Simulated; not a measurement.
GeS2: stationary points along a deformation path

These are results of DFT PBEsol, scalar-relativistic, plane waves, PAW, not measurements. Settings: plane waves to 420 eV, k-mesh 10×10×4 (Γ-centred), Gaussian smearing 0.05 eV. No spin polarisation. Energies are free energies at this smearing, counted from the undisturbed cell; pressure is positive in compression.

The starting cell (relaxed at this level; this form isn't the usual structure):

```
CELL_PARAMETERS angstrom
3.47058 0.00000 0.00000
0.00000 3.47058 0.00000
0.00000 0.00000 11.07014
ATOMIC_POSITIONS crystal
Ge 0.00000 0.00000 0.50000
Ge 0.50000 0.50000 0.00000
S 0.00000 0.50000 0.87170
S 0.00000 0.50000 0.37170
S 0.50000 0.00000 0.62830
S 0.50000 0.00000 0.12830
```

The cell holds layers and no dispersion correction was added, so their binding is poorly described.

At fixed volume and fractional coordinates, lengths along (0.000, 0.000, 1.000) are scaled against those across it; ρ is that ratio over its starting value. V = 22.223 Å³/atom. Δσ is the stress along the axis less the mean stress across it (compression positive).

| ρ | ΔE (meV/atom) | Δσ (GPa) | space group |
| --- | --- | --- | --- |
| 0.800 | 135.9 | 10.48 | P4_2/nmc |
| 0.850 | 80.2 | 9.20 | P4_2/nmc |
| 0.920 | 24.0 | 5.83 | P4_2/nmc |
| 0.960 | 6.1 | 3.15 | P4_2/nmc |
| 1.000 | 0.0 | 0.01 | P4_2/nmc |
| 1.050 | 9.7 | -4.46 | P4_2/nmc |
| 1.100 | 39.4 | -9.43 | P4_2/nmc |
| 1.200 | 158.0 | -20.40 | P4_2/nmc |
| 1.300 | 339.9 | -27.81 | P4_2/nmc |

How does the stress give the slope of the energy, and where is the energy stationary?

Along the path d ln(length) is 2/3 d ln ρ on the axis and −1/3 d ln ρ across it, so dE/d ln ρ = −(2/3) V Δσ: the energy falls with ρ where Δσ is positive. Δσ vanishes or changes sign at ρ = 1.000 (P4_2/nmc), a minimum at 0.0 meV/atom. Pairs of stationary points between two samples would go unseen, and could change a minimum read from distant neighbours into a maximum.

Integrate that slope from ρ = 1 to 0.850 by the trapezoid rule.

With V/N in Å³ and 1 eV/Å³ = 160.2 GPa the slopes at ρ = 1.000, 0.960, 0.920, 0.850 are -1, -291, -539, -851 meV/atom per unit of ln ρ. The steps add 6.0 + 17.7 + 55.0 = 78.6 meV/atom, against 80.2 from the energies; the trapezoid rule misses the curvature of the slope within each step.

Forces appear on the atoms along this scan, and letting them relax would lower the energy and soften the response. The gap closes along the scan, which can put kinks into the curve.

Cost: 9 runs of about 2.2 core-minutes in all, on Arm Neoverse V2 (shared hosts).